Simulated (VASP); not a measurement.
The system is FeH2O2.

```xyz
5
Lattice="3.2433 0.0000 0.0000 -1.6217 2.8088 0.0000 0.0000 0.0000 4.4856" Properties=species:S:1:pos:R:3 pbc="T T T"
Fe    0.0000    0.0000    0.0000
H     0.0000    1.8725    2.4978
H     1.6217    0.9363    1.9878
O     0.0000    1.8725    3.4643
O     1.6217    0.9363    1.0213
```

The cell comes from a database or a generator and needn't be the stable form of this composition.

| Item | Value |
| --- | --- |
| Program | VASP 6.6.1 |
| Task | relaxation of cell and atoms |
| Functional | rev-vdW-DF2 |
| Potentials or basis | VASP PAW PBE potentials, release 64 (Fe, H, O) |
| Cutoff | 600 eV |
| k mesh | 9 × 9 × 6 |
| Occupations | gaussian, width 0.03 eV |
| Spin | collinear spin, ferromagnetic start |
| Starting moments | [4.0, 0.0, 0.0, 0.0, 0.0] μB |

At the start: pressure 1.3 GPa; volume 8.17 Å³/atom.

Q: Where does the relaxation end?

A: Over 13 steps the energy falls by 6.5 meV/atom and the volume is 8.02 Å³/atom (-1.9 %); space group P-3m1 (No. 164, to 0.05 Å); moment 4.00 μB per cell.

The path:
| step | energy change (eV) | largest force (eV/Å) | pressure (GPa) | volume (Å³) |
| --- | --- | --- | --- | --- |
| 1 | 0.0000 | 0.5878 | 1.34 | 40.86 |
| 2 | 0.0813 | 2.1038 | -4.64 | 41.26 |
| 3 | -0.0073 | 0.3109 | -0.15 | 40.95 |
| 4 | -0.0073 | 0.2928 | -0.10 | 40.95 |
| 5 | -0.0159 | 0.1958 | -0.67 | 40.98 |
| 6 | -0.0227 | 0.0726 | -1.36 | 41.01 |
| 7 | -0.0231 | 0.1900 | -2.69 | 41.08 |
| 8 | -0.0251 | 0.0584 | -2.03 | 41.04 |
| 9 | -0.0315 | 0.0533 | -0.69 | 40.43 |
| 10 | -0.0325 | 0.0496 | -0.11 | 40.17 |
| 11 | -0.0325 | 0.0486 | 0.08 | 40.09 |
| 12 | -0.0314 | 0.2459 | -0.44 | 40.08 |
| 13 | -0.0326 | 0.0020 | 0.00 | 40.09 |

Final structure:
```xyz
5
Lattice="3.1693 0.0000 0.0000 -1.5847 2.7447 0.0000 0.0000 0.0000 4.6088" Properties=species:S:1:pos:R:3 pbc="T T T"
Fe    0.0000    0.0000    0.0000
H     0.0000    1.8298    2.5412
H     1.5847    0.9149    2.0676
O     0.0000    1.8298    3.5201
O     1.5847    0.9149    1.0887
```

Caveat: the PAW data sets were made with another functional, which shifts forces and pressure a little; a cell with one magnetic atom can't hold antiferromagnetic order, which such compounds often take.

Cost: the rev-vdW-DF2 cell relaxation behind this (5 atoms in its input) needed 14 min on 2 MPI ranks of Intel Xeon Platinum 8488C (Sapphire Rapids). Launch command: `mpirun -np 2 vasp_std > vasp.out`. The host was shared with other jobs, which can slow a run.
